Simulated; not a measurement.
**LaBi**

```
CELL_PARAMETERS angstrom
0.00000 3.33160 3.33160
3.33160 0.00000 3.33160
3.33160 3.33160 0.00000
ATOMIC_POSITIONS crystal
La 0.50000 0.50000 0.50000
Bi 0.00000 0.00000 0.00000
```

Atom numbers follow the list: La1, Bi2.

Structure from Materials Project entry mp-22926 (possibly hypothetical), not relaxed further.

No spin–orbit coupling, which matters for the heavy atoms here.

Levels of theory: DFT, r2SCAN, all-electron LAPW, scalar-relativistic; DFT, r2SCAN, PAW with the program's default frozen-core files, scalar-relativistic.

For LAPW: a Γ-centred 11×11×11 k mesh, Fermi–Dirac smearing of 0.08 eV, basis error target 0.5 meV/atom, no spin polarisation. PAW takes a cutoff of 500 eV at this cell (files made with PBE, cores remade for this functional). The runs share mesh, smearing and spin set-up. Values come from LAPW unless marked.

```
Band gap                                                                                                               : none at this level of theory (metallic, semimetallic, or a small gap that the functional closes)
Density of states at the Fermi level (0.2 eV bin)                                                                      : 0.05 states/eV per cell
Löwdin charges (with 0.02 e of the cell spilling out of the atomic basis, so their sizes and signs hang on that basis) : La1 0.53, Bi2 -0.51 e
Bader charges (from the PAW run)                                                                                       : La1 +1.57, Bi2 -1.57 e
Volume per atom                                                                                                        : 249.5 bohr³
Pressure at this cell                                                                                                  : -0.02 GPa
```

Run times: of two timed runs behind this (inputs of 2 atoms), the shorter took 33 s of wall time and the longer 53 s, on one thread of Arm Neoverse V1. Launch command: `dft run input.yaml --threads 1 --pin off --max-ram 2048MiB --backend cpu --events-out ev --progress --plain --runs-dir out`. The hosts were shared, so the times are rough. The program was a development build.
